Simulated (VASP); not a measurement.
# CuO (Tenorite) (C2/c) in VASP: a series of runs

The runs below take CuO (Tenorite) through optical spectrum, density of states, electric field gradients, core levels, with PBE.

Program: VASP 6.6.1. These are calculated values, not measurements. Logs are shortened: lines on timing, memory, paths and dates and some standing lists are left out, and cuts for length are marked.

## Step 1: The structure

It takes space group C2/c (No. 15, monoclinic). The conventional cell has a = 4.684 Å, b = 3.423 Å, c = 5.129 Å, α = 90.00°, β = 99.54°, γ = 90.00°. Around Cu (site symmetry -1) lie 4 O at 1.95 to 1.96 Å. O (site symmetry 2) is surrounded by 4 Cu at 1.95 to 1.96 Å.

## Step 2: Optical spectrum, PBE

The input, INCAR:

```
PREC = Accurate ; ENCUT = 520
EDIFF = 1E-7 ; ISMEAR = 0
SIGMA = 0.02 ; LREAL = F
LASPH = T ; NELM = 80
ALGO = Normal ; ISIF = 2
LWAVE = F ; LCHARG = F
GGA = PE ; LOPTICS = T
NBANDS = 65 ; NEDOS = 1000
CSHIFT = 0.05
```

The input, KPOINTS:

```
Automatic mesh
0
Gamma
  10 10 5
```

The input, POSCAR:

```
CuO
1.0
    2.3418500000     -1.7113000000      0.0000000000
    2.3418500000      1.7113000000      0.0000000000
   -0.8500274268      0.0000000000      5.0578693947
Cu O
2 2
Direct
    0.5000000000      0.0000000000      0.5000000000
    0.0000000000      0.5000000000      0.0000000000
    0.4184000000      0.5816000000      0.7500000000
    0.5816000000      0.4184000000      0.2500000000
```

Potentials or basis: VASP PAW PBE potentials, release 64 (Cu, O).

The run is started by

```bash
> cat potpaw_PBE.64/Cu/POTCAR potpaw_PBE.64/O/POTCAR > POTCAR
> mpirun -np 1 vasp_std > vasp.out
```

OUTCAR:

```text
PREC = Accurate
   ENCUT = 520
   EDIFF = 1E-7
   ISMEAR = 0
   LREAL = F
   LASPH = T
   NELM = 80
   ISIF = 2
   GGA = PE

 ion  position               nearest neighbor table
   1  0.500  0.000  0.500-   3 1.95   4 1.95   4 1.96   3 1.96
   2  0.000  0.500  0.000-   4 1.95   3 1.95   4 1.96   3 1.96
   3  0.418  0.582  0.750-   2 1.95   1 1.95   2 1.96   1 1.96
   4  0.582  0.418  0.250-   1 1.95   2 1.95   2 1.96   1 1.96

  LATTYP: Found a base centered monoclinic cell.
 ALAT       =     4.6837000000
 B/A-ratio  =     0.7307470589
 C/A-ratio  =     1.0950317057
 COS(beta)  =    -0.1657361228

  Lattice vectors:

 A1 = (   2.3418500000,  -1.7113000000,   0.0000000000)
 A2 = (   2.3418500000,   1.7113000000,   0.0000000000)
 A3 = (  -0.8500274268,   0.0000000000,   5.0578693947)

Analysis of symmetry for initial positions (statically):
=====================================================================
 Subroutine PRICEL returns:
 Original cell was already a primitive cell.

 Routine SETGRP: Setting up the symmetry group for a
 base centered monoclinic supercell.

 Subroutine GETGRP returns: Found  4 space group operations
 (whereof  2 operations were pure point group operations)
 out of a pool of  4 trial point group operations.

The static configuration has the point symmetry S_2 .
 The point group associated with its full space group is C_2h.

Analysis of symmetry for dynamics (positions and initial velocities):
=====================================================================
 Subroutine PRICEL returns:
 Original cell was already a primitive cell.

 Routine SETGRP: Setting up the symmetry group for a
 base centered monoclinic supercell.

 Subroutine GETGRP returns: Found  4 space group operations
 (whereof  2 operations were pure point group operations)
 out of a pool of  4 trial point group operations.

The dynamic configuration has the point symmetry S_2 .
 The point group associated with its full space group is C_2h.

 Subroutine INISYM returns: Found  4 space group operations
 (whereof  2 operations are pure point group operations),
 and found     1 'primitive' translations

----------------------------------------------------------------------------------------

                                     Primitive cell

  volume of cell :      40.5399

  direct lattice vectors                    reciprocal lattice vectors
     2.341850000 -1.711300000  0.000000000     0.213506416 -0.292175539  0.035881968
     2.341850000  1.711300000  0.000000000     0.213506416  0.292175539  0.035881968
    -0.850027427  0.000000000  5.057869395     0.000000000  0.000000000  0.197711709

  length of vectors
     2.900484289  2.900484289  5.128800000     0.363646877  0.363646877  0.197711709

  position of ions in fractional coordinates (direct lattice)
     0.500000000  0.000000000  0.500000000
     0.000000000  0.500000000  0.000000000
     0.418400000  0.581600000  0.750000000
     0.581600000  0.418400000  0.250000000

  ion indices of the primitive-cell ions
   primitive index   ion index
                 1           1
                 2           2
                 3           3
                 4           4

----------------------------------------------------------------------------------------

 KPOINTS: Automatic mesh

[... 89 lines left out ...]
  Fermi-wavevector in a.u.,A,eV,Ry     =   1.543856  2.917465 32.429379  2.383492
  Thomas-Fermi vector in A             =   2.649460
   LORBIT       =      0    0 simple, 1 ext, 2 COOP (PROOUT), +10 PAW based schemes
   GGA     = PE    functional components
   LHFCALC =     F    Hartree Fock is set to
   AEXX    =    0.0000 exact exchange contribution
   IVDW    =     0    specifies the selected vdW correction
   LEPSILON=     F    determine dielectric tensor
   LRPA    =     F    only Hartree local field effects (RPA)
 non-spin polarized calculation
 Gauss-broadening in eV      SIGMA  =   0.02
  energy-cutoff  :      520.00
  volume of cell :       40.54
 maximum number of plane-waves:      1129
 NGX is ok and might be reduce to    24
   NGX = 11   NGY = 11   NGZ = 19

 number of electron      34.0000001 magnetization

 Free energy of the ion-electron system (eV)
  ---------------------------------------------------
  ext. energy  EPLUGINS =         0.00000000
  ---------------------------------------------------
  free energy    TOTEN  =       -19.52139355 eV

  energy without entropy =      -19.52087364  energy(sigma->0) =      -19.52113359

 E-fermi :   5.7118     XC(G=0): -11.9151

 val. band max:        5.7040574247   @ k =  -0.4000   0.2000   0.4000
 cond. band min:       5.7219946378   @ k =   0.5000   0.2000   0.4000
 fundamental gap:      0.0179372131
 Fermi energy:         5.7118260854

 k-point     1 :       0.0000    0.0000    0.0000
  band No.  band energies     occupation
      1     -14.2150      2.00000
      2     -12.8887      2.00000
      3      -2.4336      2.00000
      4       0.1581      2.00000
      5       0.5543      2.00000
      6       2.4023      2.00000
[... 757 lines left out ...]
     28      23.6995      0.00000
     29      24.3633      0.00000

 [... further k-points ...]

 [bands above 29 left out]

------------------------ aborting loop because EDIFF is reached ----------------------------------------

  FORCE on cell =-STRESS in cart. coord.  units (eV):
  Direction    XX          YY          ZZ          XY          YZ          ZX
  --------------------------------------------------------------------------------------
  -------------------------------------------------------------------------------------
  Total        1.5897006      1.8141793      1.4115546      0.0000000      0.0000000     -0.3418664
  in kB       62.8265304     71.6981505     55.7860279      0.0000000      0.0000000    -13.5108960
  external PRESSURE =      63.4369029 kB  Pullay stress =       0.0000000 kB

 VOLUME and BASIS-vectors are now :
 -----------------------------------------------------------------------------
  energy-cutoff  :      520.00
  volume of cell :       40.54
      direct lattice vectors                 reciprocal lattice vectors
     2.341850000 -1.711300000  0.000000000     0.213506416 -0.292175539  0.035881968
     2.341850000  1.711300000  0.000000000     0.213506416  0.292175539  0.035881968
    -0.850027427  0.000000000  5.057869395     0.000000000  0.000000000  0.197711709

 POSITION                                       TOTAL-FORCE (eV/Angst)
 -----------------------------------------------------------------------------------
      0.74591     -0.85565      2.52893         0.000000     -0.000000      0.000000
      1.17092      0.85565      0.00000         0.000000      0.000000      0.000000
      1.70433      0.27928      3.79340         0.000000     -0.218297      0.000000
      2.12934     -0.27928      1.26447        -0.000000      0.218297      0.000000
 -----------------------------------------------------------------------------------
    total drift:                                0.000000     -0.000000     -0.000000

  FREE ENERGIE OF THE ION-ELECTRON SYSTEM (eV)
  ---------------------------------------------------
  free  energy   TOTEN  =       -19.5213935451 eV

  energy  without entropy=      -19.5208736425  energy(sigma->0) =      -19.52113359

 electrical conductivity sigma (Mega S m-1) (frequency dependency in vasprun.xml)
  --------------------------------------------------------------------------------------
       0.037       0.000      -0.026
       0.000       0.014       0.000
      -0.026       0.000       0.030

  frequency dependent IMAGINARY DIELECTRIC FUNCTION (independent particle, no local field effects) density-density
     E(ev)      X         Y         Z        XY        YZ        ZX
  --------------------------------------------------------------------------------------------------------------
     0.00000    -0.00000    -0.00000    -0.00000     0.00000     0.00000     0.00000
     0.97084     8.60520    11.38315     5.49813     0.00000     0.00000     5.85526
     1.94169    10.67618     8.17193    16.00047     0.00000     0.00000     4.99223
     2.91253     3.06126     3.25658     4.80898     0.00000     0.00000    -0.56599
     3.88337     0.79399     0.88586     0.46205     0.00000     0.00000    -0.06240
     4.85422     3.17267     5.86911     4.42320     0.00000     0.00000     0.14583
[... 92 lines left out ...]
    95.14267     0.00000     0.00000     0.00000     0.00000     0.00000     0.00000
    96.11351     0.00000     0.00000     0.00000     0.00000     0.00000     0.00000

  frequency dependent      REAL DIELECTRIC FUNCTION (independent particle, no local field effects) density-density
     E(ev)        X           Y           Z          XY          YZ          ZX
  --------------------------------------------------------------------------------------------------------------
     0.00000   106.47522    32.02158    56.27695     0.00000     0.00000   -39.04035
     0.97084    -9.10064     1.23087     4.98368     0.00000     0.00000     7.09555
     1.94169     3.26103     5.09294     5.92630     0.00000     0.00000     0.22447
     2.91253     0.22154     2.36133     0.16573     0.00000     0.00000    -0.81888
     3.88337     4.24230     5.21996     2.94678     0.00000     0.00000     0.74922
     4.85422     5.18759     4.54639     2.70324     0.00000     0.00000     0.86874
[... 92 lines left out ...]
    95.14267     0.91723     0.91448     0.91791     0.00000     0.00000    -0.00195
    96.11351     0.91919     0.91651     0.91984     0.00000     0.00000    -0.00190

  frequency dependent IMAGINARY DIELECTRIC FUNCTION (independent particle, no local field effects) current-current
     E(ev)      X         Y         Z        XY        YZ        ZX
  --------------------------------------------------------------------------------------------------------------
     0.00000    18.14492     1.49739    29.53752     0.00000     0.00000   -53.23643
     0.97084     8.83794    11.07265     5.55168     0.00000     0.00000     5.72440
     1.94169    10.69558     8.19411    16.16020     0.00000     0.00000     4.96312
     2.91253     3.02696     3.24322     4.77612     0.00000     0.00000    -0.46628
     3.88337     0.79755     0.88354     0.45703     0.00000     0.00000    -0.01749
     4.85422     3.16408     5.85956     4.43378     0.00000     0.00000     0.41364
[... 92 lines left out ...]
    95.14267     0.00000     0.00000     0.00000     0.00000     0.00000     0.00000
    96.11351     0.00000     0.00000     0.00000     0.00000     0.00000     0.00000

  frequency dependent      REAL DIELECTRIC FUNCTION (independent particle, no local field effects) current-current
     E(ev)        X           Y           Z          XY          YZ          ZX
  --------------------------------------------------------------------------------------------------------------
     0.00000    82.48274    28.61784    30.04505     0.00000     0.00000   -18.45555
     0.97084    -9.95736     0.37694     4.51088     0.00000     0.00000     6.26701
     1.94169     2.82671     4.72056     5.01927     0.00000     0.00000    -0.09323
     2.91253     0.15613     2.24331     0.00639     0.00000     0.00000    -0.83203
     3.88337     4.24274     5.20884     2.93734     0.00000     0.00000     0.73684
     4.85422     5.12471     4.43915     2.62216     0.00000     0.00000     0.85021
[... 92 lines left out ...]
    95.14267     0.91728     0.91450     0.91793     0.00000     0.00000    -0.00198
    96.11351     0.91923     0.91653     0.91987     0.00000     0.00000    -0.00193
```

It took 2.1 min on 1 thread of Intel Xeon 6975P-C (Granite Rapids), shared host; peak memory 0.57 GiB.

What came out:

```yaml
Free_energy: -19.5214 eV
Pressure: 6.3 GPa
Largest_force: 0.218 eV/Å
Band_gap_on_the_k_mesh: none (metal or under the smearing width)
```

Forces in eV/Å, atoms in the order of the input:
```
Cu   0.000  0.000  0.000
Cu   0.000  0.000  0.000
O    0.000 -0.218  0.000
O    0.000  0.218  0.000
```

Dielectric function (mean over the directions given):
```tsv
energy (eV)	real part	imaginary part
0.29	31.58	62.77
1.26	3.61	1.47
2.33	0.81	8.29
3.40	0.96	1.63
4.37	4.11	3.50
5.44	2.65	3.82
6.50	2.13	5.09
7.48	0.63	2.54
8.54	0.86	2.32
9.61	1.79	1.94
10.58	2.70	2.23
11.65	0.90	2.96
12.72	0.88	2.00
13.69	0.90	1.86
14.76	0.87	2.31
15.82	0.47	1.74
16.80	0.54	1.44
17.86	0.47	1.15
18.93	0.37	1.48
20.00	0.22	1.21
```

Caveat: spectra need much finer meshes, so this one isn't converged; independent-particle spectra lack excitons; the intraband (Drude) part of a metal's response may be missing; the run has no spin polarisation; semilocal functionals often make such compounds metallic where correlation or magnetic order opens a gap, which also shifts bond lengths.

## Step 3: Density of states, PBE

POSCAR is that of step 2.

The input, INCAR.step1:

```
SYSTEM = CuO
  PREC = Accurate
  ENCUT = 520
  EDIFF = 1E-6
  ISMEAR = 0
  SIGMA = 0.02
  LREAL = .FALSE.
  LASPH = .TRUE.
  NELM = 60
  ALGO = Normal
  ISIF = 2
  LWAVE = .FALSE.
  LCHARG = .TRUE.
  LMAXMIX = 4
  GGA = PE
```

The input, KPOINTS.step1:

```
regular mesh
0
G
  10 10 5
  0 0 0
```

The input, INCAR.step2:

```
SYSTEM = CuO
  PREC = Accurate
  ENCUT = 520
  EDIFF = 1E-6
  ISMEAR = -5
  SIGMA = 0.02
  LREAL = .FALSE.
  LASPH = .TRUE.
  NELM = 60
  ALGO = Normal
  ISIF = 2
  LWAVE = .FALSE.
  LCHARG = .FALSE.
  LMAXMIX = 4
  GGA = PE
  LORBIT = 10
  NEDOS = 1001
  ICHARG = 11
```

The input, KPOINTS.step2:

```
regular mesh
0
G
  15 15 8
  0 0 0
```

Potentials or basis: VASP PAW PBE potentials, release 64 (Cu, O).

The run is started by

```bash
> cat potpaw_PBE.64/Cu/POTCAR potpaw_PBE.64/O/POTCAR > POTCAR
> cp INCAR.step1 INCAR
> cp KPOINTS.step1 KPOINTS
> mpirun -np 1 vasp_std > vasp.out
> cp INCAR.step2 INCAR
> cp KPOINTS.step2 KPOINTS
> mpirun -np 1 vasp_std > vasp.out
```

OUTCAR:

```text
SYSTEM = CuO
   PREC = Accurate
   ENCUT = 520
   EDIFF = 1E-6
   ISMEAR = -5
   LREAL = .FALSE.
   LASPH = .TRUE.
   NELM = 60
   ISIF = 2
   GGA = PE
   LORBIT = 10
   ICHARG = 11

 ion  position               nearest neighbor table
   1  0.500  0.000  0.500-   3 1.95   4 1.95   4 1.96   3 1.96
   2  0.000  0.500  0.000-   4 1.95   3 1.95   4 1.96   3 1.96
   3  0.418  0.582  0.750-   2 1.95   1 1.95   2 1.96   1 1.96
   4  0.582  0.418  0.250-   1 1.95   2 1.95   2 1.96   1 1.96

  LATTYP: Found a base centered monoclinic cell.
 ALAT       =     4.6837000000
 B/A-ratio  =     0.7307470589
 C/A-ratio  =     1.0950317057
 COS(beta)  =    -0.1657361228

  Lattice vectors:
[... 781 lines left out ...]
  external PRESSURE =      65.0263922 kB  Pullay stress =       0.0000000 kB

 VOLUME and BASIS-vectors are now :
 -----------------------------------------------------------------------------
  energy-cutoff  :      520.00
  volume of cell :       40.54
      direct lattice vectors                 reciprocal lattice vectors
     2.341850000 -1.711300000  0.000000000     0.213506416 -0.292175539  0.035881968
     2.341850000  1.711300000  0.000000000     0.213506416  0.292175539  0.035881968
    -0.850027427  0.000000000  5.057869395     0.000000000  0.000000000  0.197711709

 POSITION                                       TOTAL-FORCE (eV/Angst)
 -----------------------------------------------------------------------------------
      0.74591     -0.85565      2.52893         0.000000      0.000000      0.000000
      1.17092      0.85565      0.00000         0.000000      0.000000      0.000000
      1.70433      0.27928      3.79340        -0.000000     -0.218596      0.000000
      2.12934     -0.27928      1.26447        -0.000000      0.218596      0.000000
 -----------------------------------------------------------------------------------
    total drift:                                0.000000     -0.000000     -0.000000

  FREE ENERGIE OF THE ION-ELECTRON SYSTEM (eV)
  ---------------------------------------------------
  free  energy   TOTEN  =       -19.5233294688 eV

  energy  without entropy=      -19.5233294688  energy(sigma->0) =      -19.52332947

 total charge

# of ion       s       p       d       tot
------------------------------------------
    1        0.380   0.387   9.142   9.909
    2        0.380   0.387   9.142   9.909
    3        1.577   3.384   0.000   4.961
    4        1.577   3.384   0.000   4.961
--------------------------------------------------
tot          3.914   7.542  18.284  29.739
```

OSZICAR.step1:

```text
N       E                     dE             d eps       ncg     rms          rms(c)
DAV:   1     0.308318557118E+03    0.30832E+03   -0.16968E+04  6074   0.257E+03
DAV:   2     0.183706353156E+02   -0.28995E+03   -0.27550E+03  6037   0.444E+02
DAV:   3    -0.239763047031E+02   -0.42347E+02   -0.40301E+02  8098   0.191E+02
DAV:   4    -0.256112975026E+02   -0.16350E+01   -0.16211E+01  7995   0.389E+01
DAV:   5    -0.256376048294E+02   -0.26307E-01   -0.26289E-01  7813   0.440E+00    0.174E+01
DAV:   6    -0.228165014409E+02    0.28211E+01   -0.52521E+01  8704   0.178E+02    0.130E+01
DAV:   7    -0.193472239582E+02    0.34693E+01   -0.11578E+01  7087   0.134E+02    0.283E+00
DAV:   8    -0.195652256023E+02   -0.21800E+00   -0.26258E+00  6506   0.117E+01    0.173E+00
DAV:   9    -0.195330237958E+02    0.32202E-01   -0.13033E-01 10611   0.983E+00    0.716E-01
DAV:  10    -0.195228449766E+02    0.10179E-01   -0.23738E-02  9358   0.349E+00    0.423E-01
DAV:  11    -0.195213571560E+02    0.14878E-02   -0.16847E-02  9248   0.136E+00    0.580E-02
DAV:  12    -0.195213760708E+02   -0.18915E-04   -0.57963E-04  7204   0.287E-01    0.347E-02
DAV:  13    -0.195213946795E+02   -0.18609E-04   -0.91969E-05  9384   0.993E-02    0.785E-03
DAV:  14    -0.195213937029E+02    0.97665E-06   -0.52138E-06  6527   0.604E-02
   1 F= -.19521394E+02 E0= -.19521134E+02  d E =-.519956E-03
```

It took 2 min on 1 thread of Intel Xeon 6975P-C (Granite Rapids), shared host; peak memory 0.44 GiB.

What came out:

* Valence electrons inside the program's atomic spheres: Cu 9.91; O 4.96

States per cell in windows of 0.5 eV (zero at the Fermi level; states under -8 eV left out):
```tsv
from (eV)	total	Cu1_d	Cu2_d	O3_p	O4_p	Cu1_s	Cu2_s
-8.0	0.13	0.01	0.01	0.03	0.03	0.01	0.01
-7.5	0.84	0.06	0.06	0.17	0.17	0.05	0.05
-7.0	1.28	0.11	0.11	0.27	0.27	0.06	0.06
-6.5	1.31	0.12	0.12	0.28	0.28	0.04	0.04
-6.0	2.21	0.33	0.33	0.46	0.46	0.02	0.02
-5.5	2.44	0.44	0.44	0.50	0.50	0.01	0.01
-5.0	1.25	0.16	0.16	0.29	0.29	0.01	0.01
-4.5	1.54	0.24	0.24	0.34	0.34	0.01	0.01
-4.0	0.90	0.15	0.15	0.19	0.19	0.00	0.00
-3.5	0.15	0.04	0.04	0.02	0.02	0.00	0.00
-3.0	3.53	1.55	1.55	0.07	0.07	0.01	0.01
-2.5	6.80	3.09	3.09	0.14	0.14	0.02	0.02
-2.0	4.89	1.90	1.90	0.33	0.33	0.05	0.05
-1.5	1.12	0.42	0.42	0.08	0.08	0.02	0.02
-1.0	0.82	0.28	0.28	0.08	0.08	0.01	0.01
-0.5	1.13	0.34	0.34	0.15	0.15	0.01	0.01
0.0	1.28	0.35	0.35	0.22	0.22	0.00	0.00
0.5	0.69	0.18	0.18	0.13	0.13	0.00	0.00
1.0	0.00	0.00	0.00	0.00	0.00	0.00	0.00
1.5	0.00	0.00	0.00	0.00	0.00	0.00	0.00
2.0	0.03	0.00	0.00	0.00	0.00	0.00	0.00
2.5	0.06	0.00	0.00	0.00	0.00	0.01	0.01
3.0	0.09	0.01	0.01	0.01	0.01	0.01	0.01
3.5	0.17	0.01	0.01	0.02	0.02	0.01	0.01
4.0	0.28	0.01	0.01	0.03	0.03	0.02	0.02
4.5	0.46	0.02	0.02	0.05	0.05	0.02	0.02
5.0	0.86	0.02	0.02	0.08	0.08	0.04	0.04
5.5	0.63	0.02	0.02	0.07	0.07	0.04	0.04
6.0	1.00	0.04	0.04	0.10	0.10	0.10	0.10
6.5	0.37	0.01	0.01	0.03	0.03	0.04	0.04
7.0	0.11	0.00	0.00	0.01	0.01	0.01	0.01
7.5	0.16	0.00	0.00	0.01	0.01	0.02	0.02
```

Caveat: the run has no spin polarisation; semilocal functionals often make such compounds metallic where correlation or magnetic order opens a gap, which also shifts bond lengths; tetrahedron occupations give inexact forces and stress in metals.

(Continued in part 2 of 3.)
